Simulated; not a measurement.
A crystal relaxed with r2SCAN has space group I-4 (No. 82) and a = 6.427 Å, c = 12.948 Å.

```csv
atom,site,x,y,z
Ag,2b,0.5000,0.5000,0.0000
Ag,2c,0.0000,0.5000,0.2500
Hg,2a,0.0000,0.0000,0.0000
Xx,8g,0.2637,0.2357,0.1317
```

With r2SCAN the gap is 1.59 eV and direct, at Γ. HSE06 gives a direct gap of 2.22 eV at Γ. PBE gives a direct gap of 1.24 eV at Γ. Meshes: r2SCAN 6×6×6, HSE06 4×4×4, PBE 6×6×6.

**Question.** Which element is Xx?
A. Cl
B. H
C. I
D. Br

**Answer.** C. Xx is I: Ag2HgI4 (started from an entry of an open crystallographic database). Ag is surrounded by 4 I at 2.85 Å; Hg is surrounded by 4 I at 2.84 Å; I is surrounded by 1 Hg at 2.84 Å and 2 Ag at 2.85 Å.

Spin-unpolarised throughout; all numbers are computed.

Spin-orbit coupling is left out; in compounds of Pb, Bi, Tl or Hg it can lower a gap by up to about 1 eV, split its edges or invert the bands.

Time and hardware: 6 timed runs behind this (inputs of 7 atoms) took 54 s to 3.7 min of wall time each (median 2.1 min), on 2 threads of AMD EPYC 7R13 (Zen 3), plus one NVIDIA H100 GPU for 2 of the runs. The hosts were shared, so the times are rough. The program was a development build.
